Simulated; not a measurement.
Crystal: YCl.

```
CELL_PARAMETERS angstrom
1.87615 1.08320 9.17500
-1.87615 1.08320 9.17500
0.00000 -2.16639 9.17500
ATOMIC_POSITIONS crystal
Y 0.78317 0.78317 0.78317
Y 0.21683 0.21683 0.21683
Cl 0.61170 0.61170 0.61170
Cl 0.38830 0.38830 0.38830
```

Program: an electronic-structure code. Alike in all runs: task band structure; potentials or basis all-electron LAPW, scalar-relativistic; no spin polarisation; cell as given; k mesh 8 × 8 × 8; smearing fermi-dirac 0.05 eV; basis error allowed 0.002 eV/atom.

Order these runs on this cell by their pressure, lowest first.
A. level r2SCAN; cutoff (eV) 182
B. level LDA; cutoff (eV) 181
C. level PBEsol; cutoff (eV) 181

B (-2.5 GPa), C (-0.6 GPa), A (1.6 GPa).

Time and hardware: 3 timed runs behind this (inputs of 4 atoms) took 35 to 45 s of wall time each, on 2 threads of Arm Neoverse V1. The hosts were shared with other jobs. The program was a development build.
